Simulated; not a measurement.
A plane-wave DFT run (scalar-relativistic PAW potentials unless the input names others): input and command.

```yaml
crystal:
  lattice:
    - [-4.109313, 4.107953, 4.109447]
    - [4.109462, -4.10957, 4.111213]
    - [4.113897, 4.114155, -4.111064]
  atoms:
    - { symbol: Ti, position: [0.2468877045, 0.4968224838, 0.2487561546] }
    - { symbol: Ti, position: [0.7569850774, 0.0010612199, 0.2537606347] }
    - { symbol: Ti, position: [0.7507927825, 0.5026347114, 0.7507372225] }
    - { symbol: Ti, position: [0.2407261697, 0.9981466766, 0.7457441847] }
    - { symbol: Ti, position: [0.7512742008, 0.7553058096, 0.4971419553] }
    - { symbol: Ti, position: [0.2463011618, 0.2440315004, 0.5022315142] }
    - { symbol: Ti, position: [0.2508594902, 0.7499204129, 0.0019454145] }
    - { symbol: Ti, position: [0.74693924, 0.2493956516, 0.9975898493] }
    - { symbol: Ti, position: [0.5000545766, 0.2498990797, 0.250686343] }
    - { symbol: Ti, position: [7.7558e-06, 0.7546759622, 0.2565352424] }
    - { symbol: Ti, position: [0.9977610613, 0.2447554352, 0.7429718919] }
    - { symbol: Ti, position: [0.4976521585, 0.7493884291, 0.7487665393] }
    - { symbol: Al, position: [0.4989617213, 0.4996864417, 0.9997470736] }
    - { symbol: Al, position: [0.9989584262, 0.9997740996, 0.9997930312] }
    - { symbol: Al, position: [0.9987456107, 0.4995559779, 0.4997067928] }
    - { symbol: Al, position: [0.4989372255, 0.9997337078, 0.4997417437] }
    - { symbol: "N", position: [0.4988465405, 0.4996341809, 0.4997217475] }
    - { symbol: "N", position: [0.9987970309, 0.4996387652, 0.9996878101] }
    - { symbol: "N", position: [0.4988614904, 0.9996838628, 0.9996976839] }
basis:
  ecutwfc: 420
  ecutrho_ratio: 1
kpoints:
  mp_grid: { grid: [6, 6, 6] }
hamiltonian:
  xc: pbe
scf:
  occupations: { method: gaussian, width: 0.1 }
  max_iter: 100
output:
  forces: true
  eigenvalues: true
  stress: true
```

```bash
dft run input.yaml --threads 4 --pin off --max-ram 9216MiB --backend cpu --events-out ev --progress --plain --runs-dir out
```

Abridged log:
```
Basis set: ecut = 420 eV, 5425 PW (Γ), exchange–correlation on 72×72×72 points (8 copies of the dense FFT grid, shifted against one another)
Bands: 105, of which v1, the nominal top of the filled ones, is band 86 counted from 1 (85 counted from 0)
Symmetry: 1 space group operations
k-points: 112 of 216 (time reversal used)
SCF iter   1: F=—  HF=-33317.042828 eV  |F-HF|=—  |Δ(HF+E_count)|=         —  Δρ=1.02e-2  dr2=9.80e-1  ethr=1.77e-3  ⟨swp⟩=5.5  Hψ=45965  notcnv=0
SCF iter   2: F=—  HF=-33316.991739 eV  |F-HF|=—  |Δ(HF+E_count)|=   5.11e-2  Δρ=4.89e-3  dr2=2.47e-1  ethr=5.73e-4  ⟨swp⟩=1.2  Hψ=13602  notcnv=0  defer=31
SCF iter   3: F=—  HF=-33316.973609 eV  |F-HF|=—  |Δ(HF+E_count)|=   1.81e-2  Δρ=1.25e-3  dr2=4.83e-3  ethr=1.44e-4  ⟨swp⟩=2.0  Hψ=12142  notcnv=0  defer=31
SCF iter   4: F=—  HF=-33316.972879 eV  |F-HF|=—  |Δ(HF+E_count)|=   7.30e-4  Δρ=4.69e-4  dr2=7.93e-4  ethr=2.83e-6  ⟨swp⟩=2.0  Hψ=15182  notcnv=0  defer=31
SCF iter   5: F=—  HF=-33316.972728 eV  |F-HF|=—  |Δ(HF+E_count)|=   1.50e-4  Δρ=1.71e-4  dr2=1.63e-4  ethr=4.64e-7  ⟨swp⟩=2.0  Hψ=14293  notcnv=0  defer=31
SCF iter   6: F=—  HF=-33316.972693 eV  |F-HF|=—  |Δ(HF+E_count)|=   3.55e-5  Δρ=4.51e-5  dr2=1.01e-5  ethr=9.55e-8  ⟨swp⟩=2.0  Hψ=14828  notcnv=0  defer=31
SCF iter   7: F=—  HF=-33316.970661 eV  |F-HF|=—  |Δ(HF+E_count)|=   2.03e-3  Δρ=5.13e-5  dr2=6.95e-6  ethr=5.93e-9  ⟨swp⟩=2.0  Hψ=21542  notcnv=0  defer=665
SCF iter   8: F=—  HF=-33316.970663 eV  |F-HF|=—  |Δ(HF+E_count)|=   1.52e-6  Δρ=2.67e-5  dr2=1.59e-6  ethr=4.06e-9  ⟨swp⟩=2.0  Hψ=11891  notcnv=0  defer=665
SCF iter   9: F=-33316.970664 eV  HF=-33316.970664 eV  |F-HF|=3.26e-8  |Δ(HF+E_count)|=   6.54e-7  Δρ=3.74e-6  dr2=5.42e-8  ethr=5.85e-11  ⟨swp⟩=9.1  Hψ=45440  notcnv=0
SCF 1 converged in 9 iterations: F = -33316.970664 eV  dr2 = 5.42e-8
SCF converged after 9 iterations
Free energy (F): -33316.970664 eV
Harris-Foulkes:  -33316.970664 eV  (|F-HF|=3.26e-8)
Internal energy: -33316.901506 eV  (E = F + TS)
E sigma→0 (E₀):  -33316.936085 eV
Entropy (-TS):   -0.069158 eV (-3.640 meV/atom)
Fermi energy:    12.811277 eV
--- Forces (eV/Å), atoms counted from 1 ---
  atom   1  Ti     0.00180057     0.00694615     0.00592393
  atom   2  Ti     0.00144461    -0.06065738     0.00322115
  atom   3  Ti    -0.00456979     0.00087010    -0.00490274
  atom   4  Ti    -0.00268559     0.05031984    -0.00123986
  atom   5  Ti     0.00007300    -0.00205963    -0.05145412
  atom   6  Ti     0.00097899     0.00645238     0.05294273
  atom   7  Ti    -0.00071871    -0.00769461    -0.00240410
  atom   8  Ti     0.00117959     0.00489741     0.00401960
  atom   9  Ti     0.00093608    -0.00539703    -0.00150829
  atom  10  Ti    -0.05450202     0.00529568    -0.00108976
  atom  11  Ti     0.04984736    -0.00260360    -0.00005274
  atom  12  Ti     0.00141012     0.00315430     0.00114189
  atom  13  Al     0.00115940    -0.00245054    -0.00364227
  atom  14  Al    -0.00217242    -0.00176020    -0.00385837
  atom  15  Al     0.00095560     0.00046993     0.00514013
  atom  16  Al     0.00115703    -0.00050076    -0.00343049
  atom  17  N      0.00081435    -0.00342698     0.00153056
  atom  18  N      0.00302842     0.00190361     0.00317958
  atom  19  N     -0.00048472     0.00668341    -0.00293674
--- Stress (GPa, compression-positive) ---
       10.618667      -0.066139      -0.010220
       -0.066139      10.595964       0.021326
       -0.010220       0.021326      10.615274
  P = ⅓ Tr σ = 10.6100 GPa (106.100 kbar)
```

Task: Find the fault.

Result: The fault is a density cutoff too low for products of the waves, which reach up to 4 times the waves' cutoff (basis.ecutrho_ratio: not typed → 1, the first being the value of the sound run). Setting it back cures it. The log, from which this was withheld above, says: «Warning: basis.ecutrho_ratio = 1 (ecutrho = 420 eV) is below the records' recommended 1680 eV» «settings of this run that can trade accuracy for cost: basis.ecutrho_ratio < 4. Do not mix this run's numbers with those of runs without the same settings; the input reference describes each key» The run converged all the same, with an energy at zero smearing 182 meV/atom below the reference's, pressure 10.61 GPa, largest force 0.061 eV/Å, no gap on the mesh, so convergence alone doesn't show that an input is right. A reference run from the same start on usual settings converged with pressure 0.01 GPa, largest force 0.014 eV/Å, no gap on the mesh.

Time: 61 s on 4 threads of Intel(R) Xeon(R) Platinum 8488C (Sapphire Rapids), on a shared host, peak memory 2.4 GiB.